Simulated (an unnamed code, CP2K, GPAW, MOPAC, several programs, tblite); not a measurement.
## CaC2 (Immm) from semi-empirical methods to plane-wave DFT

CaC2 (Immm) from a database of computed structures, relaxed with r2SCAN in the unnamed code, was computed with several methods. It is orthorhombic, Immm (No. 71); conventional cell a = 3.779 Å, b = 4.871 Å, c = 5.330 Å, 16.35 Å³ an atom. Around Ca lie 8 C at 2.62–2.74 Å; around C lie 1 C at 1.25 Å and 4 Ca at 2.62–2.74 Å. No spin polarisation and no zero-point or thermal motion.

```
Ca C
1.0
    -1.88934    2.43537    2.66495
     1.88934   -2.43537    2.66495
     1.88934    2.43537   -2.66495
Ca C
1 2
Direct
  0.00000 0.00000 0.00000
  0.37182 0.50000 0.87182
  0.62818 0.50000 0.12818
```

Gaps and times are for a single point on this cell; volume and bulk modulus come from each method's own relaxation or energy curve at fixed shape, which is too stiff where a cell has free coordinates or axes. Times are rough, from shared hosts (Arm Neoverse V1), and each method has its own mesh. A double dagger marks a value from a curve with shape and coordinates held. PM6 (MOPAC): levels, charges or heat of formation failed a check of plausibility, so no values are given. A star marks a curve whose lowest point is an end point. PM6 (MOPAC), PM7 (MOPAC), GFN1-xTB (tblite), GFN2-xTB (tblite) treat a cluster of cells at its zone centre, which samples few k points: where these miss a band edge, the gap comes out too large for that reason alone. Gaps from k meshes are read at a limited set of points (mesh, symmetry points, PBE's band edges), so each method's own least gap may be somewhat smaller. xTB and the PM methods were fitted mostly to molecules, and can miss a solid's gap by electronvolts. Minimal bases can be far off for gaps. GLLB-SC's gap includes the derivative discontinuity. d marks a direct gap, i an indirect one (no mark: not told apart), a dash a value that wasn't computed or didn't pass its checks.

```
                              method              kind  gap (eV)  own volume (Å³/atom)  bulk modulus (GPa)  atoms computed  processor time
light PBE (260 eV and a coarse mesh)  light plane-wave    2.33 i                     –                   –               3          0.86 s
                         PM7 (MOPAC)    semi-empirical      8.91               14.83*‡               148*‡              72
                         PM6 (MOPAC)    semi-empirical         –                     –                   –              72
                   GFN1-xTB (tblite)     tight binding      1.08                15.47‡                 90‡              72
                                 PBE         semilocal    2.38 i                 16.52                 92‡               3           4.4 s
                   GFN2-xTB (tblite)     tight binding      2.10               14.44*‡                83*‡              72
                      PBE/SZV (CP2K)       small basis    2.39 i                16.91‡                102‡               3
                              r2SCAN         semilocal    2.75 i                 16.35                 97‡               3            11 s
                      GLLB-SC (GPAW)   model potential      4.74                     –                   –               3
                     PBE/DZVP (CP2K)       small basis    2.28 i                16.57‡                 95‡               3
              PBE/single zeta (GPAW)       small basis    2.46 i                     –                   –               3
```

Against r2SCAN (2.75 eV) and with closed or daggered gaps left aside, the nearest gap at the points sampled is that of PBE/single zeta (GPAW) (-0.29 eV) and the farthest that of PM7 (MOPAC) (+6.16 eV). r2SCAN is only a yardstick of convenience: semilocal gaps usually lie below measured ones, which GLLB-SC and hybrids aim to mend.

Volumes against r2SCAN's: PBE +1.0 %.
